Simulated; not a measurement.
**B2W: bonding charge in real space**

For B2W at its listed geometry, this session asks how the density differs from that of free atoms, which states sit where, how the density follows a moved atom and how expansion changes the bonding charge.

Method: DFT PBE, scalar-relativistic, plane waves, PAW.

### 1 Starting point

The structure is hexagonal, space group P6/mmm (No. 191). Conventional cell: a = 3.020 Å, b = 3.020 Å, c = 3.050 Å, α = 90.00°, β = 90.00°, γ = 120.00°. B (site symmetry -6m2) has 3 B at 1.74 Å and 6 W at 2.32 Å as nearest neighbours. W (site symmetry 6/mmm) is surrounded by 12 B at 2.32 Å.

Structure file:

```
CELL_PARAMETERS angstrom
3.02000 0.00000 0.00000
-1.51000 2.61540 0.00000
0.00000 0.00000 3.05000
ATOMIC_POSITIONS crystal
B 0.33333 0.66667 0.50000
B 0.66667 0.33333 0.50000
W 0.00000 0.00000 0.00000
```

The structure comes from the Crystallography Open Database.

### 2 Self-consistent density

input.yaml reads:

```yaml
crystal:
  lattice:
    - [3.02, 0.0, 0.0]
    - [-1.51, 2.6153967194, 0.0]
    - [0.0, 0.0, 3.05]
  atoms:
    - { symbol: B, position: [0.3333333333, 0.6666666667, 0.5] }
    - { symbol: B, position: [0.6666666667, 0.3333333333, 0.5] }
    - { symbol: W, position: [0.0, 0.0, 0.0] }
basis:
  ecutwfc: 420
  fft_grid_basis: typed
kpoints:
  mp_grid: { grid: [15, 15, 12] }
hamiltonian:
  xc: pbe
  pseudopotentials: { kind: paw }
scf:
  occupations: { method: gaussian, width: 0.05 }
output:
  forces: true
  stress: true
  eigenvalues: true
  bader: true
  write_density: true
  volumetric_format: npy
  elf: true
```

On the command line:

```console
dft run input.yaml --threads 1 --pin off --max-ram 2560MiB --backend cpu --events-out ev --progress --plain --runs-dir out
```

The program printed, shortened:

```text
Warning: RAYON_NUM_THREADS=1 ignored (pool sized by the plan → 1); use --threads N
[...]
Pseudopotentials: kind: paw
Pseudopotential: B, paw, valence charge 3, recommended cutoff 420 eV (normal), B.paw
Pseudopotential: W, paw, valence charge 14, recommended cutoff 420 eV (normal), W.paw
Functional definition: PBE
[...]
Crystal: 3 atoms, lattice volume = 24.090 Å³
Basis set: ecut = 420 eV, 467 PW (Γ), exchange–correlation on 48×48×48 points (8 copies of the dense FFT grid, shifted against one another)
Bands: 14, of which v1, the nominal top of the filled ones, is band 10 counted from 1 (9 counted from 0)
Symmetry: 24 space group operations
Space group: P6/mmm (ITA 191), of the structure as read, at distance tolerance 2.9e-5 Å
k-points: 189 of 2700
[...]
SCF iter   1: F=—  HF=-10696.560783 eV  |F-HF|=—  |Δ(HF+E_count)|=         —  Δρ=3.32e-3  dr2=2.04e-3  ethr=1.77e-3  ⟨swp⟩=5.8  Hψ=14944  notcnv=0
[...]
SCF iter   6: F=-10696.560844 eV  HF=-10696.560844 eV  |F-HF|=8.71e-10  |Δ(HF+E_count)|=   3.41e-9  Δρ=2.63e-6  dr2=1.14e-9  ethr=7.29e-11  ⟨swp⟩=2.7  Hψ=9505  notcnv=0
[...]
SCF converged after 6 iterations
Free energy (F): -10696.560844 eV
[...]
E sigma→0 (E₀):  -10696.560185 eV
Entropy (-TS):   -0.001318 eV (-0.439 meV/atom)
Fermi energy:    22.907118 eV
[...]
--- Forces (eV/Å), atoms counted from 1 ---
  atom   1  B      0.00000000    -0.00000000    -0.00000000
  atom   2  B     -0.00000000     0.00000000     0.00000000
  atom   3  W     -0.00000000     0.00000000     0.00000000
[...]
--- Stress (GPa, compression-positive) ---
       31.701335      -0.000000      -0.000000
       -0.000000      31.701335      -0.000000
       -0.000000      -0.000000      48.984250
  P = ⅓ Tr σ = 37.4623 GPa (374.623 kbar)
--- Band table (eV; the first three rows and the last of 189) ---
  k-point 0: bands = ["-52.1915", "-16.5753", "-16.3041", "-16.3041", "6.1119", "16.6071", "16.6071", "16.7092", "19.1498", "23.2954", "23.2954", "26.2629", "26.2629", "26.3724"]
[...]
--- Bader charges: 3 sites ---
  site symbol  charge [e]  shift [e]
     0      B     -0.5607     0.0005
     1      B     -0.5602     0.0005
     2      W      1.1209     0.0009
  estimated error of the sums over rays = 5.8e-4 e
```

Wall time 46 s (1 thread of Arm Neoverse N1, shared host); peak memory 0.34 GiB.

### 3 The fields of the base run

Density in a lattice plane of the grid's cell (edges 3.02 and 3.02 Å, at 0.500 of the third edge), which holds B.

Ten even steps from ' ' (0.29 e/Å³) to '@' (0.86 e/Å³):
```
        ..::--==**##%%@@@@%%##++==--::..        
      ..::--==**##%%@@@@@@%%##++==::....        
  ....::--==**##%%@@@@@@@@%%**++--::....        
..::::--++**############%%##**++--::::..........
::--==++**####**==--==**####**++==--::::......::
====++######++::..  --**%%##**++==--------::----
++**##%%%%##==..  ::++##@@%%##**++++==========++
##%%%%@@%%**==::--++##@@@@%%####****************
%%@@@@@@%%##++++**%%@@@@@@%%%%%%%%########%%%%%%
@@@@@@@@%%%%##%%%%@@@@@@@@@@@@@@%%%%##%%%%@@@@@@
%%%%%%%%########%%%%%%%%@@@@@@%%**++++##%%@@@@@@
##****************####%%@@@@##++--::==**%%@@%%%%
++++==========++++**##%%@@##++::  ..==##%%%%##**
==----::--------==++**##%%**--  ..::++######++==
::::......::::--==++**####**==--==**####**++==--
............::::--++**##%%############**++--::::
          ....::--++**%%@@@@@@@@%%##**==--::....
          ....::==++##%%@@@@@@%%##**==--::..    
          ..::--==++##%%@@@@%%##**==--::..      
          ..::--++**##%%@@%%##**++--::..        
```
Columns run along the first of these edges and rows up along the second, over one cell in 24 and 20 even steps from the bottom left corner. Atoms in the plane (fractional): B at (0.33, 0.67), B at (0.67, 0.33).

ELF in the same plane.

Values, 12 rows by 12 columns:
```
0.26 0.31 0.41 0.55 0.65 0.70 0.71 0.67 0.56 0.41 0.31 0.26
0.33 0.41 0.50 0.51 0.40 0.35 0.42 0.53 0.51 0.41 0.33 0.31
0.47 0.55 0.51 0.23 0.04 0.04 0.23 0.51 0.55 0.47 0.41 0.41
0.65 0.65 0.40 0.04 0.00 0.08 0.42 0.65 0.64 0.55 0.51 0.56
0.76 0.70 0.35 0.04 0.08 0.36 0.71 0.75 0.65 0.51 0.53 0.67
0.80 0.71 0.42 0.23 0.42 0.71 0.80 0.71 0.42 0.23 0.42 0.71
0.76 0.67 0.53 0.51 0.65 0.75 0.71 0.36 0.08 0.04 0.35 0.70
0.65 0.56 0.51 0.55 0.64 0.65 0.42 0.08 0.00 0.04 0.40 0.65
0.47 0.41 0.41 0.47 0.55 0.51 0.23 0.04 0.04 0.23 0.51 0.55
0.33 0.31 0.33 0.41 0.51 0.53 0.42 0.35 0.40 0.51 0.50 0.41
0.26 0.26 0.31 0.41 0.56 0.67 0.71 0.70 0.65 0.55 0.41 0.31
0.25 0.26 0.33 0.47 0.65 0.76 0.80 0.76 0.65 0.47 0.33 0.26
```
Columns run along the first of these edges and rows up along the second, over one cell in 12 and 12 even steps from the bottom left corner. Atoms in the plane (fractional): B at (0.33, 0.67), B at (0.67, 0.33).

Both are smooth fields of the valence electrons: close to the nuclei they are not physical.

Maxima of ELF outside the ion cores: 0.80 on the B–B line, 0.9 Å from B.

The reference for the deformation density is the superposition of neutral spherical atoms (taken from a run stopped after its first cycle, not shown).

Deformation density: the crystal less neutral atoms. These are valence pseudo-densities (PAW): inside the atomic spheres they are not the true ones.

Deformation density in a lattice plane of the grid's cell (edges 3.02 and 3.02 Å, at 0.500 of the third edge), which holds B.

Values in 10⁻³ e/Å³, 12 rows by 12 columns:
```
 -35.33  -24.95   -7.85   17.63   68.17  119.52  123.21   68.48   20.51   -6.30  -24.46  -34.78
 -18.87   -7.85    1   26.59   64.20   81.35   73.43   30.16    2.85   -6.30  -18.57  -24.46
   9.16   17.63   26.59   27.83  -46.13  -46.13   27.83   26.59   17.63    9.16   -6.30   -6.30
  51.27   68.17   64.20  -46.13 -156.72  -45.52   73.43   67.19   47.62   17.63    2.85   20.51
 104.17  119.52   81.35  -46.13  -45.52   75.39  123.21  102.99   67.19   26.59   30.16   68.48
 136.47  123.21   73.43   27.83   73.43  123.21  136.47  123.21   73.43   27.83   73.43  123.21
 104.17   68.48   30.16   26.59   67.19  102.99  123.21   75.39  -45.52  -46.13   81.35  119.52
  51.27   20.51    2.85   17.63   47.62   67.19   73.43  -45.52 -156.72  -46.13   64.20   68.17
   9.16   -6.30   -6.30    9.16   17.63   26.59   27.83  -46.13  -46.13   27.83   26.59   17.63
 -18.87  -24.46  -18.57   -6.30    2.85   30.16   73.43   81.35   64.20   26.59    1   -7.85
 -35.33  -34.78  -24.46   -6.30   20.51   68.48  123.21  119.52   68.17   17.63   -7.85  -24.95
 -40.74  -35.33  -18.87    9.16   51.27  104.17  136.47  104.17   51.27    9.16  -18.87  -35.33
```
Columns run along the first of these edges and rows up along the second, over one cell in 12 and 12 even steps from the bottom left corner. Atoms in the plane (fractional): B at (0.33, 0.67), B at (0.67, 0.33).

**Where does charge go when the atoms form this crystal?**

B–B (1.74 Å): Δρ is +0.14 e/Å³ at the midpoint, with a peak of 0.14 e/Å³ 0.7 Å from B: covalent bond charge.
B–W (2.32 Å): Δρ is −0.007 e/Å³ at the midpoint, so little bond charge builds up halfway.
Outside the cores the largest gain is 0.14 e/Å³, 0.9 Å from a B nucleus, and the largest loss 0.08 e/Å³, at the edge of the W core regions.
In all about 0.15 e an atom is rearranged against the free atoms.
Bader charges: B −0.56 and W +1.12 e.

**Metal or insulator at this level?**

It is a metal at this level of theory.

### 4 Energy-resolved densities and projections

The windows are set from the levels of the base run, in eV from its Fermi level.

input.yaml: that of step 2 with these lines changed.

```diff
@@ -19,9 +19,26 @@
   occupations: { method: gaussian, width: 0.05 }
+  n_extra_bands: 6
 output:
   forces: true
-  stress: true
+  stress: false
   eigenvalues: true
-  bader: true
-  write_density: true
+  bader: false
+  write_density: false
   volumetric_format: npy
-  elf: true
+  band_densities:
+    - { e_range: [-0.25, 0.25] }
+    - { e_range: [-1.2, 0.0] }
+    - { e_range: [0.0, 1.2] }
+    - { e_range: [-16.82, -11.2] }
+    - { e_range: [-11.2, -5.6] }
+  dos:
+    e_range: [-30, 8]
+    de: 0.02
+    method: { smearing: { sigma: 0.03, scheme: gaussian } }
+    projected: { site_lists: { B: [B], W: [W] } }
+checkpoint:
+  read: start.run
+  write: ck
+  compress: false
+  write_wavefunctions: false
+  write_every: 100000
```

On the command line:

```console
dft run input.yaml --threads 1 --pin off --max-ram 2560MiB --backend cpu --events-out ev --progress --plain --runs-dir out
```

The program printed, shortened:

```text
Warning: RAYON_NUM_THREADS=1 ignored (pool sized by the plan → 1); use --threads N
scf.n_extra_bands = 6 over 10 filled bands (N_el = 20.0): the run solves 16 bands
[...]
[... 4 set-up lines as earlier in the session ...]
[...]
Crystal: 3 atoms, lattice volume = 24.090 Å³
Basis set: ecut = 420 eV, 467 PW (Γ), exchange–correlation on 48×48×48 points (8 copies of the dense FFT grid, shifted against one another)
Bands: 16, of which v1, the nominal top of the filled ones, is band 10 counted from 1 (9 counted from 0)
[... 2 set-up lines as earlier in the session ...]
k-points: 189 of 2700
[...]
Fermi energy:    22.907109 eV
[...]
--- Forces (eV/Å), atoms counted from 1 ---
  atom   1  B      0.00000000    -0.00000000    -0.00000000
  atom   2  B     -0.00000000     0.00000000     0.00000000
  atom   3  W     -0.00000000    -0.00000000     0.00000000
[...]
--- Band table (eV; the first three rows and the last of 189) ---
  k-point 0: bands = ["-52.1915", "-16.5754", "-16.3041", "-16.3041", "6.1119", "16.6071", "16.6071", "16.7092", "19.1498", "23.2954", "23.2954", "26.2629", "26.2629", "26.3724", "26.3724", "26.5853"]
[...]
--- Band densities, each state counted as filled ---
  window                                       electrons  max residual (eV)  cut levels
  e_range: [-0.25, 0.25]                        0.554074             3.1e-4           0
  e_range: [-1.2, 0]                            1.117037             2.5e-6           0
  e_range: [0, 1.2]                             1.471852             3.7e-4           0
  e_range: [-16.82, -11.2]                      2.177037             2.3e-6           0
  e_range: [-11.2, -5.6]                        6.171111             2.3e-6           0
```

Run time: 7 s. Hardware: 1 thread of Arm Neoverse N1, shared host; peak memory 0.34 GiB.

| window (eV from the Fermi level) | what it holds | electrons a cell | main Löwdin character |
| --- | --- | --- | --- |
| −16.8 to −11.2 eV | the lower third of the occupied valence band | 2.18 | B 2s (40 %), B 2p (30 %) and W 5d (20 %) |
| −11.2 to −5.6 eV | the middle third of the occupied valence band | 6.17 | B 2p (55 %) and W 5d (35 %) |
| −1.2 to 0.0 eV | the filled states just under the Fermi level | 1.12 | W 5d (70 %) and B 2p (25 %) |
| −0.25 to +0.25 eV | the states at the Fermi level | 0.55 | W 5d (65 %) and B 2p (25 %) |
| 0.0 to +1.2 eV | the empty states just over the Fermi level | 1.47 | W 5d (70 %) and B 2p (25 %) |

Density of the states at the Fermi level, scaled to one electron a cell, in a lattice plane of the grid's cell (edges 3.02 and 3.02 Å, at 0.500 of the third edge), which holds B.

Values in 10⁻³ per Å³, 12 rows by 12 columns:
```
30.52 24.86 20.67 23.62 35.97 47.71 48.59 35.93 23.81 19.77 24.36 29.95
22.88 20.67 23.64 34.40 45.77 50.31 47.52 34.56 23.11 19.77 22.40 24.36
19.68 23.62 34.40 43.79 36.11 36.11 43.79 34.40 23.62 19.68 19.77 19.77
26.70 35.97 45.77 36.11 21.29 35.88 47.52 36.25 27.13 23.62 23.11 23.81
38.97 47.71 50.31 36.11 35.88 49.38 48.59 40.10 36.25 34.40 34.56 35.93
46.42 48.59 47.52 43.79 47.52 48.59 46.42 48.59 47.52 43.79 47.52 48.59
38.97 35.93 34.56 34.40 36.25 40.10 48.59 49.38 35.88 36.11 50.31 47.71
26.70 23.81 23.11 23.62 27.13 36.25 47.52 35.88 21.29 36.11 45.77 35.97
19.68 19.77 19.77 19.68 23.62 34.40 43.79 36.11 36.11 43.79 34.40 23.62
22.88 24.36 22.40 19.77 23.11 34.56 47.52 50.31 45.77 34.40 23.64 20.67
30.52 29.95 24.36 19.77 23.81 35.93 48.59 47.71 35.97 23.62 20.67 24.86
35.16 30.52 22.88 19.68 26.70 38.97 46.42 38.97 26.70 19.68 22.88 30.52
```
Columns run along the first of these edges and rows up along the second, over one cell in 12 and 12 even steps from the bottom left corner. Atoms in the plane (fractional): B at (0.33, 0.67), B at (0.67, 0.33).

Löwdin projections on the PAW files' atomic orbitals give W 5d (65 %) and B 2p (25 %). In space (atomic cells sized by Bader volumes) the density divides as W about 65 % and B about 35 %. 

### 5 Moving B2 by 0.05 Å

The shift is (0.015, -0.006, -0.047) Å; all periodic copies of the atom move with it.

input.yaml: that of step 2 with these lines changed.

```diff
@@ -7,3 +7,3 @@
     - { symbol: B, position: [0.3333333333, 0.6666666667, 0.5] }
-    - { symbol: B, position: [0.6666666667, 0.3333333333, 0.5] }
+    - { symbol: B, position: [0.6704705882, 0.3309517403, 0.4845043429] }
     - { symbol: W, position: [0.0, 0.0, 0.0] }
@@ -26,2 +26 @@
   volumetric_format: npy
-  elf: true
```

On the command line:

```console
dft run input.yaml --threads 1 --pin off --max-ram 2560MiB --backend cpu --events-out ev --progress --plain --runs-dir out
```

The program printed, shortened:

```text
Warning: RAYON_NUM_THREADS=1 ignored (pool sized by the plan → 1); use --threads N
[...]
[... 4 set-up lines as earlier in the session ...]
[...]
Crystal: 3 atoms, lattice volume = 24.090 Å³
Basis set: ecut = 420 eV, 467 PW (Γ), exchange–correlation on 48×48×48 points (8 copies of the dense FFT grid, shifted against one another)
Bands: 14, of which v1, the nominal top of the filled ones, is band 10 counted from 1 (9 counted from 0)
Symmetry: 1 space group operations
Space group: P1 (ITA 1), of the structure as read, at distance tolerance 2.9e-5 Å
k-points: 1351 of 2700 (time reversal used)
[...]
SCF iter   1: F=—  HF=-10696.544672 eV  |F-HF|=—  |Δ(HF+E_count)|=         —  Δρ=3.31e-3  dr2=2.02e-3  ethr=1.77e-3  ⟨swp⟩=5.8  Hψ=107570  notcnv=0
[...]
SCF converged after 6 iterations
Free energy (F): -10696.544724 eV
[...]
E sigma→0 (E₀):  -10696.544017 eV
Entropy (-TS):   -0.001414 eV (-0.471 meV/atom)
Fermi energy:    22.910707 eV
[...]
--- Forces (eV/Å), atoms counted from 1 ---
  atom   1  B      0.19020767    -0.07752371    -0.09650783
  atom   2  B     -0.24718555     0.10152000     0.58592931
  atom   3  W      0.05697577    -0.02399544    -0.48943979
[...]
--- Stress (GPa, compression-positive) ---
       32.155214      -0.187645      -0.169094
       -0.187645      31.959816       0.072390
       -0.169094       0.072390      49.151667
  P = ⅓ Tr σ = 37.7556 GPa (377.556 kbar)
--- Band table (eV; the first three rows and the last of 1351) ---
  k-point 0: bands = ["-52.1915", "-16.5752", "-16.3101", "-16.3004", "6.1137", "16.5450", "16.6541", "16.6948", "19.1739", "23.2666", "23.3033", "26.1973", "26.2135", "26.3399"]
[...]
--- Bader charges: 3 sites ---
  site symbol  charge [e]  shift [e]
     0      B     -0.5584     0.0004
     1      B     -0.5620     0.0006
     2      W      1.1204     0.0010
  estimated error of the sums over rays = 9.8e-4 e
```

It took 2.9 min on 1 thread of Arm Neoverse N1, shared host; peak memory 0.76 GiB.

Change of the density less the rigid motion of the neutral atom's own density.

About 0.04 e is rearranged in the cell. The largest gain outside the cores, 0.02 e/Å³, lies at the edge of the B core regions, and the largest loss, 0.02 e/Å³, at the edge of the B core regions.

The force on it changes by 0.64 eV/Å along the move, against it: a stiffness of about 13 eV/Å² for this sublattice shift.

### 6 The cell at 120 % of its volume

Fractional coordinates and the k mesh are kept.

input.yaml: that of step 2 with these lines changed.

```diff
@@ -2,5 +2,5 @@
   lattice:
-    - [3.02, 0.0, 0.0]
-    - [-1.51, 2.6153967194, 0.0]
-    - [0.0, 0.0, 3.05]
+    - [3.2092288789, 0.0, 0.0]
+    - [-1.6046144395, 2.7792737357, 0.0]
+    - [0.0, 0.0, 3.241108636]
   atoms:
```

On the command line:

```console
dft run input.yaml --threads 1 --pin off --max-ram 2560MiB --backend cpu --events-out ev --progress --plain --runs-dir out
```

The program printed, shortened:

```text
Warning: RAYON_NUM_THREADS=1 ignored (pool sized by the plan → 1); use --threads N
[...]
[... 4 set-up lines as earlier in the session ...]
[...]
Crystal: 3 atoms, lattice volume = 28.909 Å³
Basis set: ecut = 420 eV, 563 PW (Γ), exchange–correlation on 48×48×48 points (8 copies of the dense FFT grid, shifted against one another)
Bands: 14, of which v1, the nominal top of the filled ones, is band 10 counted from 1 (9 counted from 0)
[... 1 set-up line as earlier in the session ...]
Space group: P6/mmm (ITA 191), of the structure as read, at distance tolerance 3.1e-5 Å
k-points: 189 of 2700
[...]
SCF iter   1: F=—  HF=-10696.614355 eV  |F-HF|=—  |Δ(HF+E_count)|=         —  Δρ=2.92e-3  dr2=1.55e-3  ethr=1.77e-3  ⟨swp⟩=5.6  Hψ=13953  notcnv=0
[...]
SCF converged after 6 iterations
Free energy (F): -10696.614806 eV
[...]
E sigma→0 (E₀):  -10696.614115 eV
Entropy (-TS):   -0.001383 eV (-0.461 meV/atom)
Fermi energy:    18.787007 eV
[...]
--- Forces (eV/Å), atoms counted from 1 ---
  atom   1  B     -0.00000000    -0.00000000     0.00000000
  atom   2  B     -0.00000000     0.00000000     0.00000000
  atom   3  W     -0.00000000    -0.00000000     0.00000000
[...]
--- Stress (GPa, compression-positive) ---
      -29.583397       0.000000       0.000000
        0.000000     -29.583397       0.000000
        0.000000       0.000000     -14.212311
  P = ⅓ Tr σ = -24.4597 GPa (-244.597 kbar)
--- Band table (eV; the first three rows and the last of 189) ---
  k-point 0: bands = ["-56.3694", "-20.6362", "-20.4851", "-20.4851", "3.6503", "13.5892", "13.5892", "13.8355", "15.4861", "18.9807", "18.9807", "21.5092", "21.5092", "21.7519"]
[...]
--- Bader charges: 3 sites ---
  site symbol  charge [e]  shift [e]
     0      B     -0.5546     0.0000
     1      B     -0.5546     0.0000
     2      W      1.1092     0.0000
  estimated error of the sums over rays = 4.6e-4 e
```

It took 40 s on 1 thread of Arm Neoverse N1, shared host; peak memory 0.35 GiB.

Deformation density at this volume.

Deformation density in a lattice plane of the grid's cell (edges 3.21 and 3.21 Å, at 0.500 of the third edge), which holds B.

Ten even steps from '0' (-125.01 × 10⁻³ e/Å³) to '9' (107.79 × 10⁻³ e/Å³):
```
444455667899988765554444
444555567889876655554444
455555567788765555554444
555555556666655555555455
555555543234555555555555
666665410024666666655556
777775300146777776555566
888875312468888876555677
999876445789999876556788
999876567899999876567899
988765567899998754467899
877655567888886421357888
766555567777764100357777
665555666666642001456666
555555555555543234555555
555455555555666665555555
444445555556788776555555
444445555667898876555544
444445556788999876655444
444445567889998876554444
```
Columns run along the first of these edges and rows up along the second, over one cell in 24 and 20 even steps from the bottom left corner. Atoms in the plane (fractional): B at (0.33, 0.67), B at (0.67, 0.33).

**What does the deformation density say about the bonding?**

- B–B (1.85 Å): Δρ is +0.11 e/Å³ at the midpoint, where it peaks: a build-up of bond charge, the mark of a shared pair.
- B–W (2.46 Å): Δρ is about zero at the midpoint, so little bond charge builds up halfway.
- Outside the cores the largest gain is 0.11 e/Å³, 0.9 Å from a B nucleus, and the largest loss 0.06 e/Å³, at the edge of the W core regions.
- In all about 0.13 e an atom is rearranged against the free atoms.
- Bader charges: B −0.56 and W +1.11 e.

**Does the calculation give a gap?**

It is metallic at this level of theory.

### 7 What came out

```
                         quantity                                                  value
                  gap on the mesh                                           none (metal)
                         pressure                                               37.5 GPa
                    Bader charges                                     B -0.56, W +1.12 e
    the states at the Fermi level                            W 5d (65 %) and B 2p (25 %)
stiffness against the shift of B2                                             12.8 eV/Å²
                  at 120 % volume  -24.5 GPa, gap none (metal), Bader B -0.56, W +1.11 e
```

**Reading.** B–B (1.74 Å): Δρ is +0.14 e/Å³ at the midpoint, with a peak of 0.14 e/Å³ 0.7 Å from B: covalent bond charge. B–W (2.32 Å): Δρ is −0.007 e/Å³ at the midpoint, so little bond charge builds up halfway. B–B goes from 1.74 to 1.85 Å with the volume, and the deformation density at its midpoint from +0.14 to +0.11 e/Å³. The runs treat W without spin-orbit coupling.
